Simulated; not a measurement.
Ta2O5 (Pbam) from a database of computed structures, relaxed with r2SCAN. The symmetry is Pbam (No. 55, orthorhombic); conventional cell a = 5.597 Å, b = 12.129 Å, c = 3.563 Å, 17.28 Å³ an atom. Ta has 5 O at 1.81–2.05 Å; O has 2 Ta at 1.92 Å; O has 2 Ta at 1.81–2.05 Å; O has 2 Ta at 1.91 Å.

```cif
data_structure
_symmetry_space_group_name_H-M 'Pbam'
_symmetry_Int_Tables_number 55
_cell_length_a 5.5972
_cell_length_b 12.1295
_cell_length_c 3.5626
_cell_angle_alpha 90.000
_cell_angle_beta 90.000
_cell_angle_gamma 90.000
_cell_volume 241.87
loop_
_atom_site_label
_atom_site_type_symbol
_atom_site_symmetry_multiplicity
_atom_site_Wyckoff_symbol
_atom_site_fract_x
_atom_site_fract_y
_atom_site_fract_z
_atom_site_occupancy
Ta1 Ta 4 h 0.14712 0.85760 0.50000 1
O1 O 4 g 0.26392 0.88197 0.00000 1
O2 O 4 h 0.38187 0.72795 0.50000 1
O3 O 2 b 0.00000 0.00000 0.50000 1
```

The questions ask for values computed with a plane-wave code on this geometry. Calculated for a static, non-magnetic cell.

Given (6×2×8 mesh): With r2SCAN the gap is 3.56 eV and direct, at Z.

Q: How does the gap change from r2SCAN to PBE (6×2×8)?

A: The PBE gap is direct at Z: 3.15 eV. The gap differs by -0.41 eV from r2SCAN's.

Q: What does PBE+SOC give for the gap (6×2×8 mesh)?

A: PBE+SOC gives a direct gap of 3.11 eV at Z. Spin-orbit coupling itself accounts for -0.035 eV. The gap differs by -0.45 eV from r2SCAN's.

Q: Estimate the gap with HSE06 on 4×2×4.

A: HSE06 gives a direct gap of 4.60 eV at Z. The gap differs by +1.04 eV from r2SCAN's.

Q: How strongly does the crystal screen a field with clamped ions (r2SCAN)?

A: The electronic dielectric tensor ε∞ is 3.16, 3.85 and 3.94 along x, y and z. Born charges, averaged over directions: Ta +6.30, O -2.77 to -2.36 e. The program notes that the ground state's band table doesn't vouch for all the bands that the response reads.

Q: What do these levels agree on?

A: r2SCAN covers 29 % of the step from PBE to HSE06. For gaps to 0.1 eV, spin-orbit coupling (up to 0.04 eV here) can be left out. All these functionals give a gap of the same kind, direct.

Only the levels marked +SOC include spin-orbit coupling.

The meshes of the hybrids are coarse, so their gaps aren't converged to the digits shown.

Timing: 8 timed runs behind this (inputs of 14 atoms) took 13 s to 2 min of wall time each (median 89 s), on one NVIDIA H100 GPU, with 2 threads of AMD EPYC 7R13 (Zen 3). Among them: r2SCAN single point, 13 s; PBE band structure, 28 s; r2SCAN relaxation, 70 s; HSE06 single point, 1.9 min; PBE relaxation, 2 min. Each time covers all that its run computed. The hosts were shared, so the times are rough. The program was a development build.
